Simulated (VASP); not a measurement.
Write the native input for VASP 6.6.1 that does the following.

| Item | Value |
| --- | --- |
| Task | single point |
| Functional | revPBE |
| Potentials or basis | VASP PAW PBE potentials, release 64 (Cu, O) |
| Cutoff | 520 eV |
| k mesh | 10 × 10 × 5 |
| Occupations | fermi-dirac, width 0.05 eV |
| Spin | no spin polarisation |
| Dipole correction | no |
| Further INCAR settings | ALGO = Normal; EDIFF = 1e-06; NBANDS = 25 |

The structure of CuO (Tenorite) lies in POSCAR:

```
CuO
1.0
    2.2940437287     -1.6763657078      0.0000000000
    2.2940437287      1.6763657078      0.0000000000
   -0.8326750593      0.0000000000      4.9546185987
Cu O
2 2
Direct
    0.5000000000      0.0000000000      0.5000000000
    0.0000000000      0.5000000000      0.0000000000
    0.4184000000      0.5816000000      0.7500000000
    0.5816000000      0.4184000000      0.2500000000
```

These files were run (other wordings do the same):

INCAR

```
SYSTEM = CuO
PREC = Accurate ; ENCUT = 520
EDIFF = 1E-6 ; ISMEAR = -1
SIGMA = 0.05 ; LREAL = .FALSE.
LASPH = .TRUE. ; NELM = 80
ALGO = Normal ; ISIF = 2
LWAVE = .FALSE. ; LCHARG = .FALSE.
GGA = RE ; NBANDS = 25
```

KPOINTS

```
Automatic mesh
0
G
  10 10 5
  0 0 0
```

Potentials or basis: VASP PAW PBE potentials, release 64 (Cu, O).

Run with:

```sh
$ cat potpaw_PBE.64/Cu/POTCAR potpaw_PBE.64/O/POTCAR > POTCAR
$ mpirun -np 1 vasp_std > vasp.out
```

Results of the run:

```json
{
 "Pressure": "24.4 GPa",
 "Largest force": "0.055 eV/Å",
 "Band gap on the k mesh": "none (metal or under the smearing width)"
}
```

Caveat: so large a pressure means that the cell lies far from this level's equilibrium, or that cutoff or potentials fall short; the potentials were made for another functional, which shifts forces and pressure; the run has no spin polarisation; semilocal functionals often make such compounds metallic where correlation or magnetic order opens a gap, which also shifts bond lengths.

Run time: 68 s on 1 thread of AMD EPYC 9R45 96-Core Processor (Zen 5), with other jobs on the host, peak memory 0.21 GiB.
